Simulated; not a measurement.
## Na2S with Pb replacing Na: Gradients around a point defect

Defect: Pb replacing Na, cell charge +1, 24 atoms; a supercell of Na2S (space group Pnma) built from a Materials Project structure (computed, not necessarily an observed phase), with all atoms left at the host's positions.

Space group Cm (No. 8); a = 14.1279, b = 8.5854, c = 10.9075 Å, β = 130.36°.

| site | Wyckoff | site symmetry | x | y | z |
| --- | --- | --- | --- | --- | --- |
| Na1 | 4b | 1 | 0.5160 | 0.2500 | 0.9271 |
| Pb | 2a | m | 0.3015 | 0.5000 | 0.8320 |
| Na4 | 2a | m | 0.3015 | 0.0000 | 0.8320 |
| Na5 | 2a | m | 0.9695 | 0.0000 | 0.6680 |
| Na6 | 2a | m | 0.9695 | 0.5000 | 0.6680 |
| Na7 | 2a | m | 0.6610 | 0.0000 | 0.4271 |
| Na8 | 2a | m | 0.1610 | 0.0000 | 0.4271 |
| Na9 | 4b | 1 | 0.4485 | 0.2500 | 0.1680 |
| Na11 | 2a | m | 0.7340 | 0.0000 | 0.0729 |
| Na12 | 2a | m | 0.2340 | 0.0000 | 0.0729 |
| Na13 | 4b | 1 | 0.5890 | 0.2500 | 0.5729 |
| Na15 | 4b | 1 | 0.7805 | 0.7500 | 0.3320 |
| S17 | 4b | 1 | 0.1923 | 0.7500 | 0.8877 |
| S19 | 4b | 1 | 0.3046 | 0.2500 | 0.6123 |
| S21 | 2a | m | 0.9454 | 0.0000 | 0.3877 |
| S22 | 2a | m | 0.4454 | 0.0000 | 0.3877 |
| S23 | 2a | m | 0.5577 | 0.0000 | 0.1123 |
| S24 | 2a | m | 0.5577 | 0.5000 | 0.1123 |

One atom of each set is listed; the run and its k-mesh use a cell of 24 atoms with edges of 9.35, 10.91, 8.27 Å.

Computed with an electronic-structure code: DFT, PBE, plane waves and PAW, scalar-relativistic, 420 eV cutoff, Γ-centred 3×3×3 k-points, Fermi–Dirac smearing 0.01 eV, cell charge +1.

Conventions: |V_zz| ≥ |V_yy| ≥ |V_xx|, η = (V_xx − V_yy)/V_zz, C_Q = eQV_zz/h.

Moments used: Q(33S) = -69.40 mb; Q(23Na) = 104.0 mb. A dash for C_Q marks nuclei without such a moment.

The last gradient column comes from a run on the pure host: its own cell of 12 atoms at the same lattice, PBE, 4×7×4 k-points, atoms as given. Small differences can come from the two k-meshes.

(1) What gradients do the nuclei at and around the defect feel?

Answers

(1) The run is not spin-polarised.

| site | atoms alike | distance (Å) | V_zz (10²¹ V/m²) | η | C_Q (MHz) | V_zz (η) in the pure host |
| --- | --- | --- | --- | --- | --- | --- |
| Pb | 1 | 0.00 | -3.01 | 0.66 | – | Na 0.41 (0.02) |
| S24 | 1 | 2.85 | 6.46 | 0.04 | -10.8 | 0.59 (0.87) |
| S17 | 2 | 2.93 | 4.48 | 0.26 | -7.52 | 0.59 (0.87) |
| S19 | 2 | 3.24 | 2.87 | 0.11 | -4.82 | 0.59 (0.87) |
| Na13 | 2 | 3.26 | -0.52 | 0.72 | -1.32 | -0.59 (0.37) |
| Na1 | 2 | 3.29 | -0.69 | 0.53 | -1.74 | -0.59 (0.37) |
| Na11 | 1 | 3.33 | -0.58 | 0.10 | -1.45 | -0.59 (0.37) |
| Na7 | 1 | 3.48 | -0.58 | 0.22 | -1.46 | -0.59 (0.37) |
| Na9 | 2 | 3.53 | 0.40 | 0.66 | 1.01 | 0.41 (0.02) |
| Na5 | 1 | 3.79 | 0.47 | 0.12 | 1.19 | 0.41 (0.02) |
| Na6 | 1 | 3.79 | 0.41 | 0.20 | 1.03 | 0.41 (0.02) |
| S22 | 1 | 4.15 | 1.26 | 0.52 | -2.11 | 0.59 (0.87) |
| S23 | 1 | 5.15 | -0.75 | 0.27 | 1.27 | 0.59 (0.87) |
| Na15 | 2 | 5.69 | 0.49 | 0.36 | 1.24 | 0.41 (0.02) |

The nearest sites are listed, then the nearest (where missing) and the farthest of each element: 14 of 18 sites, with |V_zz| up to 1.11 on the others.

Against the pure host, among the host's own atoms, the gradient tensor moves most on S24 at 2.85 Å, by 6.02 along its most changed direction (V_zz from 0.59 to 6.46); on Na15, the farthest listed (5.69 Å), it moves by 0.16. On S17 and S23 the largest value lies along another axis than in the host, so the two V_zz can't be compared directly.

The impurity has 5 S at 2.85–3.24 Å.

The defect repeats with the cell of 24 atoms, so it feels its images. S23 and Na15 lie about as near to a second image as to the first, so V_zz and η there (zeros too) aren't those beside a lone defect. A uniform background compensates the cell's charge. Spin–orbit coupling is left out, which by the program's warning shifts gradients at and beside Pb by some per cent, and by up to a factor of two. The neighbours have not yet relaxed around the defect (largest force 0.31 eV/Å), and relaxing can change the values around it severalfold.

The run took 99 s of wall time (97 s of CPU time) and 1.1 GiB at its peak, on 1 thread of Intel Xeon Platinum 8259CL CPU @ 2.50GHz (Skylake/Cascade Lake) (x86_64; 16 cores open to the job, memory cap 3.0 GiB, no GPU), a shared host with a load of 0.4 a core.
